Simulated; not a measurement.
# FePt3

**What was measured.** A cell as deposited of cubic FePt3 (space group Pm-3m), temperature not stated, from the Crystallography Open Database (1975), has a = 3.864 Å and 14.42 Å³/atom.

The computed numbers are results of r²SCAN, scalar-relativistic (collinear spin) in a plane-wave PAW code at 500 eV, 10×10×10 k-mesh, Gaussian smearing of 0.05 eV. The datasets are the program's generated set soft_2.

```xyz
4
Lattice="3.8895 0.0000 0.0000 0.0000 3.8895 0.0000 0.0000 0.0000 3.8895" Properties=species:S:1:pos:R:3 pbc="T T T"
Fe    0.0000    0.0000    0.0000
Pt    0.0000    1.9447    1.9447
Pt    1.9447    0.0000    1.9447
Pt    1.9447    1.9447    0.0000
```

The chain of runs began from a cell as deposited in COD, expanded in volume.

Magnetic state: ferromagnetic, site spin moments Fe 3.57; Pt 0.45 μB.

The cell above was scaled in volume, its shape and atoms being fixed by the lattice's symmetry. Energies are counted from the cell above.

```
V (Å³/atom)  ΔE (meV/atom)  P from the stress (GPa)
     14.122          19.42                    11.05
     14.416           4.63                     5.18
     14.710           0.00                    -0.02
     15.004           4.30                    -4.61
     15.299          16.53                    -8.70
     15.740          47.94                   -13.98
```

Q: Do the energies and the pressures agree? Compare −ΔE/ΔV between neighbouring points (1 meV/Å³ = 0.1602 GPa) with the mean of their pressures.

A: 
| interval (Å³/atom) | −ΔE/ΔV (GPa) | mean P (GPa) |
| --- | --- | --- |
| 14.12 to 14.42 | 8.1 | 8.1 |
| 14.42 to 14.71 | 2.5 | 2.6 |
| 14.71 to 15.00 | -2.3 | -2.3 |
| 15.00 to 15.30 | -6.7 | -6.7 |
| 15.30 to 15.74 | -11.4 | -11.3 |
They differ by 0.06 GPa at most.

Q: What do the two routes give for V0, B0 and B0′?

A: A third-order Birch–Murnaghan fit of the energies: V0 = 14.71 Å³/atom, B0 = 244 GPa, B0′ = 4.9. A polynomial of P in ln V, with B = −dP/d ln V at P = 0: V0 = 14.71 Å³/atom, B0 = 244 GPa, B0′ = 5.1.

The largest spin moment goes from 3.51 to 3.64 μB along the curve.

B0·V0 = 243.8 GPa × 14.71 Å³ = 22.38 eV/atom sets the scale: near the minimum ΔE ≈ ½ B0 V0 x², with x = V/V0 − 1, and a pressure of 2.4 GPa squeezes the volume by about 1 %. At the ends of the curve: x = −4.0 % predicts 17.9 meV/atom and the run gives 19.4; x = +7.0 % predicts 54.8 meV/atom and the run gives 47.9. The curve is steeper than the parabola on the compressed side and flatter on the expanded side: the bulk modulus rises with pressure.

The moment grows with the volume: wider spacing narrows the bands, and exchange then polarises them more fully.

**Against experiment.** r²SCAN gives 3.889 Å and 14.71 Å³/atom, +2.0 % in volume (+0.7 % in length) from the database's cell. The static lattice lacks zero-point motion and thermal expansion, roughly 0.3 to 0.9 % in volume at 300 K (room temperature assumed) by Grüneisen's rule, γ·3k_BT/(B0·V0) with γ of 1 to 2.5, so this level's own overestimate is larger than the figure, nearer 2.3 to 2.9 %. Spin–orbit coupling, left out, also moves the volume of such heavy elements' compounds.

Spin–orbit coupling, which matters for such heavy elements, is left out. The run wasn't fully tested for a lower electronic state. Site moments are of spin, integrated over atomic spheres. Only parallel moments were tried, so the real magnetic order may be another. The run is a metal.

Timing: 6 of the runs behind this (inputs of 4 atoms) took 16 to 31 s of wall time each (median 18 s), on 4 threads of Arm Neoverse V2. Launch command: `dft run input.yaml --threads 4 --pin off --max-ram 7168MiB --backend cpu --events-out ev --progress --plain --runs-dir out`. The hosts were shared, so the times are rough. The program was a development build.
